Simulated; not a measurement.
Wanted: the native input for a run.

| Item | Value |
| --- | --- |
| Task | single point |
| Functional | PBEsol |
| Potentials or basis | built-in PAW |
| Cutoff | 420 eV (not typed: the program's choice for these potentials) |
| k mesh | 10 × 10 × 7 |
| Occupations | fermi-dirac, width 0.05 eV |
| Spin | no spin polarisation |

TaRu:

```
CELL_PARAMETERS angstrom
1.65412 -2.34161 0.00000
1.65412 2.34161 0.00000
0.00000 0.00000 4.16242
ATOMIC_POSITIONS crystal
Ta 0.50000 0.50000 0.50000
Ru 0.00000 0.00000 0.00000
```

The cell comes from a database or a generator and needn't be the stable form of this composition.

The input as run:

input.yaml

```yaml
crystal:
  lattice:
    - [1.654122, -2.341613, 0.0]
    - [1.654122, 2.341613, 0.0]
    - [0.0, 0.0, 4.162423]
  atoms:
    - { symbol: Ta, position: [0.5, 0.5, 0.5] }
    - { symbol: Ru, position: [0.0, 0.0, 0.0] }
hamiltonian:
  xc: pbesol
  pseudopotentials: { kind: paw }
kpoints:
  mp_grid: { grid: [10, 10, 7] }
scf:
  occupations: { method: fermi_dirac, width: 0.05 }
output:
  forces: true
  stress: true
  eigenvalues: true
  write_density: true
  write_potential: true
  elf: true
  volumetric_format: npy
```

Potentials or basis: built-in PAW.

Command:

```console
$ dft run input.yaml --threads 2 --pin off --max-ram 5632MiB --backend cpu --events-out ev --progress --plain --runs-dir out
```

Results of the run:

- Pressure: -8.7 GPa
- Band gap on the k mesh: none (metal or under the smearing width)

Caveat: the PAW data sets come from PBE, with cores solved anew for the run's functional, which leaves a small shift of forces and pressure.

It took 2.2 s on 2 threads of Arm Neoverse V2 (shared host), peak memory 0.35 GiB.
